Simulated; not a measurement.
Crystal: MnSe.

```xyz
2
Lattice="0.0000 2.7343 2.7343 2.7343 0.0000 2.7343 2.7343 2.7343 0.0000" Properties=species:S:1:pos:R:3 pbc="T T T"
Se    2.7343    2.7343    2.7343
Mn    0.0000    0.0000    0.0000
```

The cell is a database's computed one.

Alike in all runs: program unnamed; functional PBEsol; potentials or basis built-in PAW; cutoff 420 eV (not typed: the program's choice for these potentials); k mesh 8 × 8 × 8; occupations fermi-dirac, width 0.05 eV.

The same cell was started in several ways:

```csv
start,free energy over the lowest (meV/atom),net moment (μB),site or absolute moments (μB),gap
"collinear spin, random start of up to 0.34 μB",0.0,4.69,Se +0.10; Mn +4.26,none (metal or under the smearing width)
"collinear spin, ferromagnetic start of up to 4 μB",0.0,4.69,Se +0.10; Mn +4.26,none (metal or under the smearing width)
"collinear spin, ferromagnetic start of up to 5.5 μB",0.0,4.69,Se +0.10; Mn +4.26,none (metal or under the smearing width)
no spin polarisation,1130.4,-,-,none (metal or under the smearing width)
```

Allowing spin polarisation gains 1130 meV/atom. A still lower state may exist.

Caveats: semilocal functionals often make such compounds metallic where correlation or magnetic order opens a gap, which also shifts bond lengths; a cell with one magnetic atom can't hold antiferromagnetic order, which such compounds often take (some runs).

Timing: 4 timed runs behind this (PBEsol single point; inputs of 2 atoms) took 1.2 to 2.8 s of wall time each, on 2 threads of AMD EPYC 7R13 (Zen 3). Launch command: `dft run input.yaml --threads 2 --pin off --max-ram 5632MiB --backend cpu --events-out ev --progress --plain --runs-dir out`. The hosts were shared with other jobs. The program was a development build.
